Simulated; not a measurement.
Geometry optimisation: input, command and trajectory.

```yaml
crystal:
  lattice:
    - [0.0, 4.2296080142, 4.2296080142]
    - [4.2296080142, 0.0, 4.2296080142]
    - [4.2296080142, 4.2296080142, 0.0]
  atoms:
    - { symbol: Ti, position: [0.8591211848, 0.3802929384, 0.3802929384] }
    - { symbol: Ti, position: [0.3802929384, 0.3802929384, 0.3802929384] }
    - { symbol: Ti, position: [0.3802929384, 0.3802929384, 0.8591211848] }
    - { symbol: Ti, position: [0.8697070616, 0.3908788152, 0.8697070616] }
    - { symbol: Ti, position: [0.8697070616, 0.8697070616, 0.8697070616] }
    - { symbol: Ti, position: [0.3908788152, 0.8697070616, 0.8697070616] }
    - { symbol: Ti, position: [0.8697070616, 0.8697070616, 0.3908788152] }
    - { symbol: Ti, position: [0.3802929384, 0.8591211848, 0.3802929384] }
    - { symbol: C, position: [0.625, 0.625, 0.625] }
    - { symbol: C, position: [0.125, 0.625, 0.625] }
    - { symbol: C, position: [0.625, 0.625, 0.125] }
    - { symbol: C, position: [0.625, 0.125, 0.625] }
basis:
  ecutwfc: 420
kpoints:
  mp_grid: { grid: [8, 8, 8] }
hamiltonian:
  xc: pbe
scf:
  occupations: { method: gaussian, width: 0.1 }
output:
  forces: true
  stress: true
  eigenvalues: true
relax:
  adjacent_minimum: "off"
  f_tol: 0.01
  max_steps: 30
```

```bash
dft run input.yaml --threads 2 --pin off --max-ram 5120MiB --backend cpu --events-out ev --progress --plain --runs-dir out
```

Theory: DFT PBE, scalar-relativistic, plane waves, PAW.

The volume is held at 0.94 times that of the relaxed cell.

Of 3 frames 3 are shown, positions in Å and forces in eV/Å; the SCF threshold varies from step to step.

```xyz
12
Lattice="0.0000 4.2296 4.2296 4.2296 0.0000 4.2296 4.2296 4.2296 0.0000" Properties=species:S:1:pos:R:3:forces:R:3 pbc="T T T" step=1 free_energy_over_end_meV_per_atom=1.67
Ti    3.2170    5.2422    5.2422   -0.2093    0.2093    0.2093
Ti    3.2170    3.2170    3.2170   -0.2093   -0.2093   -0.2093
Ti    5.2422    5.2422    3.2170    0.2093    0.2093   -0.2093
Ti    5.3318    7.3570    5.3318   -0.2093    0.2093   -0.2093
Ti    7.3570    7.3570    7.3570    0.2093    0.2093    0.2093
Ti    7.3570    5.3318    5.3318    0.2093   -0.2093   -0.2093
Ti    5.3318    5.3318    7.3570   -0.2093   -0.2093    0.2093
Ti    5.2422    3.2170    5.2422    0.2093   -0.2093    0.2093
C     5.2870    5.2870    5.2870    0.0000    0.0000    0.0000
C     5.2870    3.1722    3.1722    0.0000    0.0000    0.0000
C     3.1722    3.1722    5.2870    0.0000    0.0000    0.0000
C     3.1722    5.2870    3.1722    0.0000    0.0000    0.0000
12
Lattice="0.0000 4.2296 4.2296 4.2296 0.0000 4.2296 4.2296 4.2296 0.0000" Properties=species:S:1:pos:R:3:forces:R:3 pbc="T T T" step=2 free_energy_over_end_meV_per_atom=0.05
Ti    3.2075    5.2517    5.2517    0.0361   -0.0361   -0.0361
Ti    3.2075    3.2075    3.2075    0.0361    0.0361    0.0361
Ti    5.2517    5.2517    3.2075   -0.0361   -0.0361    0.0361
Ti    5.3223    7.3666    5.3223    0.0361   -0.0361    0.0361
Ti    7.3666    7.3666    7.3666   -0.0361   -0.0361   -0.0361
Ti    7.3666    5.3223    5.3223   -0.0361    0.0361    0.0361
Ti    5.3223    5.3223    7.3666    0.0361    0.0361   -0.0361
Ti    5.2517    3.2075    5.2517   -0.0361    0.0361   -0.0361
C     5.2870    5.2870    5.2870    0.0000    0.0000    0.0000
C     5.2870    3.1722    3.1722    0.0000    0.0000    0.0000
C     3.1722    3.1722    5.2870    0.0000    0.0000    0.0000
C     3.1722    5.2870    3.1722    0.0000    0.0000    0.0000
12
Lattice="0.0000 4.2296 4.2296 4.2296 0.0000 4.2296 4.2296 4.2296 0.0000" Properties=species:S:1:pos:R:3:forces:R:3 pbc="T T T" step=3 free_energy_over_end_meV_per_atom=0.00
Ti    3.2089    5.2503    5.2503    0.0007   -0.0007   -0.0007
Ti    3.2089    3.2089    3.2089    0.0007    0.0007    0.0007
Ti    5.2503    5.2503    3.2089   -0.0007   -0.0007    0.0007
Ti    5.3237    7.3651    5.3237    0.0007   -0.0007    0.0007
Ti    7.3651    7.3651    7.3651   -0.0007   -0.0007   -0.0007
Ti    7.3651    5.3237    5.3237   -0.0007    0.0007    0.0007
Ti    5.3237    5.3237    7.3651    0.0007    0.0007   -0.0007
Ti    5.2503    3.2089    5.2503   -0.0007    0.0007   -0.0007
C     5.2870    5.2870    5.2870    0.0000    0.0000    0.0000
C     5.2870    3.1722    3.1722    0.0000    0.0000    0.0000
C     3.1722    3.1722    5.2870    0.0000    0.0000    0.0000
C     3.1722    5.2870    3.1722    0.0000    0.0000    0.0000
```

Time: 23 s on 2 threads of Arm Neoverse V2 (shared host), peak memory 0.59 GiB.